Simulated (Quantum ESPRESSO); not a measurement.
## CaMn2P2 under changes of volume

One of the cells (16.913 Å³/atom); the others are scaled copies at fixed shape and fractional positions:

```xyz
5
Lattice="3.7946 0.0000 0.0000 -1.8973 3.2862 0.0000 0.0000 0.0000 6.7817" Properties=species:S:1:pos:R:3 pbc="T T T"
Mn    1.8973    1.0954    2.5998
Mn    0.0000    2.1908    4.1820
Ca    0.0000    0.0000    0.0000
P     0.0000    2.1908    1.9124
P     1.8973    1.0954    4.8693
```

The cell is a database's computed one.

* Program: Quantum ESPRESSO 7.5
* Functional: PBE
* Potentials or basis: GBRV 1.5 PBE
* Cutoff: 612 eV
* Density cutoff: 4898 eV
* k mesh: 8 × 8 × 4
* Occupations: fermi-dirac, width 0.05 eV
* Spin: collinear spin, ferromagnetic start
* Starting moments: [4.0, 4.0, 0.0, 0.0, 0.0] μB

```csv
volume (Å³/atom),energy over the lowest point (meV/atom),pressure (GPa),moment (μB per cell),largest force (eV/Å)
15.898,?,?,?,?
16.237,6.59,3.7,3.60,0.168
16.575,1.21,1.5,3.75,0.066
16.913,0.00,-0.4,3.94,0.035
17.251,2.31,-2.0,4.14,0.080
17.590,7.83,-3.5,4.32,0.152
17.928,16.33,-4.8,4.48,0.223
```

What does the run at 15.898 Å³/atom give?

Energy over the lowest point 17.27 meV/atom; pressure 6.3 GPa; moment 3.49 μB per cell; largest force 0.298 eV/Å.

Worked out: A Birch-Murnaghan fit of order 3 (a polynomial in V^(-2/3)) to the other rows has its minimum at 16.86 Å³/atom with B0 = V·E''(V) = 87 GPa and B' = 4.6 at fixed shape and positions, which overstates the stiffness. It gives 16.47 meV/atom at 15.898 Å³/atom, against the run's 17.27, and -dE/dV = 5.8 GPa, against 6.3. A parabola through the other rows of the moment, of slope 0.53 μB per Å³/atom there, extrapolates to 3.41 μB, against the run's 3.49.

Energies are extrapolated to zero smearing.

Caveats: only a ferromagnetic start was run, and an antiferromagnetic order may lie lower in energy.

Timing: 7 timed runs behind this (PBE single point; inputs of 5 atoms) took 97 s to 1.8 min of wall time each (median 1.7 min), on 2 MPI ranks of Arm Neoverse V2. Launch command: `OMP_NUM_THREADS=1 mpirun -n 2 pw.x -nk 2 -in pw.in > pw.out`. The hosts were shared, so the times are rough.
